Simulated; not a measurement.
**A run on SnAu that went wrong**

The input below was meant for crystalline SnAu, with PBE, plane waves and PAW.

```yaml
crystal:
  lattice:
    - [4.3139984447, 0.0, 0.0]
    - [-2.1569992223, 3.736032245, 0.0]
    - [0.0, 0.0, 5.512]
  atoms:
    - { symbol: Sn, position: [0.3333333333, 0.6666666667, 0.25] }
    - { symbol: Sn, position: [0.6666666667, 0.3333333333, 0.75] }
    - { symbol: Au, position: [0.0, 0.0, 0.0] }
    - { symbol: Au, position: [0.0, 0.0, 0.5] }
basis:
  ecutwfc: 420
kpoints:
  mp_grid: { grid: [12, 12, 8] }
hamiltonian:
  xc: pbe
scf:
  occupations: { method: gaussian, width: 0.1 }
  max_iter: 1
output:
  forces: true
  stress: true
  eigenvalues: true
```

Command:

```bash
dft run input.yaml --threads 1 --pin off --max-ram 2560MiB --backend cpu --events-out ev --progress --plain --runs-dir out
```

From the log (HF is the Harris–Foulkes energy, dr2 the density residual in eV):

```text
Pseudopotential: Sn, paw, valence charge 14, recommended cutoff 420 eV (normal)
Pseudopotential: Au, paw, valence charge 19, recommended cutoff 420 eV (normal)
Crystal: 4 atoms, lattice volume = 88.838 Å³
Basis set: ecut = 420 eV, 1753 PW (Γ), exchange–correlation on 60×60×80 points (8 copies of the dense FFT grid, shifted against one another)
Bands: 40, of which v1, the nominal top of the filled ones, is band 33 counted from 1 (32 counted from 0)
Symmetry: 24 space group operations
Space group: P63/mmc (ITA 194), of the structure as read, at distance tolerance 4.5e-5 Å
k-points: 95 of 1152
Initial density: superposition of atomic densities, corrected by the library's trained network
SCF iter   1: HF=-38347.694674 eV  Δρ=1.54e-3  dr2=1.28e-3
Error: did not converge after 1 iterations: dr2 = 1.28e-3 (threshold 1.00e-7), under the density mixer `msr1`, which `scf.mixing.algorithm: auto` chose by the deck's other keys (type `scf.mixing.algorithm: msr1` to keep it); raise `scf.max_iter`, which need not help a stalled SCF …
```

Problem. Name the fault and the cure.

Solution. The fault is too few SCF iterations allowed. The limit came before the density residual met its threshold. The cure is a higher or no limit.

Fix:

```diff
 scf:
-  max_iter: 1
```

Result of the mended run: a pressure of 6.63 GPa, no gap.

The mended run took 18 s on 1 thread of Arm Neoverse V2, with other jobs on the host, peak memory 0.49 GiB.